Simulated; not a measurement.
# TaRu: the effect of functional

The system is TaRu.

```xyz
2
Lattice="3.1219 0.0000 0.0000 0.0000 3.1219 0.0000 0.0000 0.0000 3.1219" Properties=species:S:1:pos:R:3 pbc="T T T"
Ta    1.5610    1.5610    1.5610
Ru    0.0000    0.0000    0.0000
```

The cell isn't the ideal one: volume scaled by 0.94.

Alike in all runs:

| Property | Result |
| --- | --- |
| Program | unnamed code |
| Task | single point |
| Potentials or basis | all-electron LAPW, scalar-relativistic |
| Cutoff | 284 eV (chosen from the basis error) |
| Basis error allowed | 0.001 eV/atom |
| k mesh | 8 × 8 × 8 |
| Occupations | fermi-dirac, width 0.05 eV |
| Spin | no spin polarisation |

```csv
functional,pressure (GPa)
LDA,?
PBEsol,5.3
r2SCAN,9.4
```

Question: What does the run with functional LDA give?

Answer: Pressure -0.4 GPa.

The runs don't all hold the same shells in valence.

Wall times with 2 atoms in the input: LDA single point, 18 s; r2SCAN single point, 22 s; PBEsol single point, 26 s. They ran on one thread of Intel Xeon at 2.7 GHz. This isn't a like-for-like benchmark. The hosts were shared, and the program was a development build.
